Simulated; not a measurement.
## Ir₂P: enthalpy against pressure

Ir₂P, Fm-3m, a = 5.548 Å. The structure is a COD entry; whether it is the stable form wasn't checked. The program: r2SCAN, PAW, 500 eV, Γ-centred 14×14×14 mesh on 3 atoms, Gaussian smearing 0.10 eV; no spin polarisation. Cell and atoms are relaxed at each pressure, and no other structure is tried, so the rows at high pressure may lie past a change of phase. y is the enthalpy over the state at zero pressure; there V0 = 14.228 Å³/atom. The pressures are the targets, met within 0.04 GPa.

```tsv
P (GPa)	y (eV/atom)
-1.0	-0.0889
0.0	0.0000
1.0	0.0887
4.0	0.3529
12.0	?
25.0	2.1402
50.0	4.1544
90.0	7.1897
```

**Question.** Fit y = c1 P + c2 P² + c3 P³ to the other rows, say what c1 and c2 mean, and predict the missing value.

**Answer.** Least squares on the rows shown. y = 0.088565 P − 0.00012602 P² + 3.2873×10⁻⁷ P³. Since dH/dP = V, c1 is V0: 0.088565 eV/GPa × 160.2 = 14.188 Å³ against 14.228; c2 = −V0/(2B0) gives B0 = 351 GPa, where a Birch–Murnaghan fit to the volumes of the same runs (not shown) gives 304 GPa: a cubic over this range folds the higher terms into c2. At P = 12.0 the fit asked for gives 1.0452 eV/atom. The run gave 1.0459 eV/atom, so the fit is 0.0007 eV/atom too low, 0.0096 % of the span of the series, against an rms of 0.0003 eV/atom on the fitted rows. With a term in P⁴ added, a fit to the same known rows predicts 1.0460 eV/atom, so most of the miss is curvature that the known rows already hold.

Spin–orbit coupling is left out, which can shift energies with elements as heavy as these.

Time and hardware: 8 of the runs behind this (inputs of 3 atoms) took 15 to 42 s of wall time each (median 27 s), on one thread of Arm Neoverse V2 or Intel Xeon Platinum 8488C (Sapphire Rapids). For example: r2SCAN cell relaxation, 42 s. Launch command: `dft run input.yaml --threads 1 --pin off --max-ram 2560MiB --backend cpu --events-out ev --progress --plain --runs-dir out`. The hosts were shared, and the program was a development build.
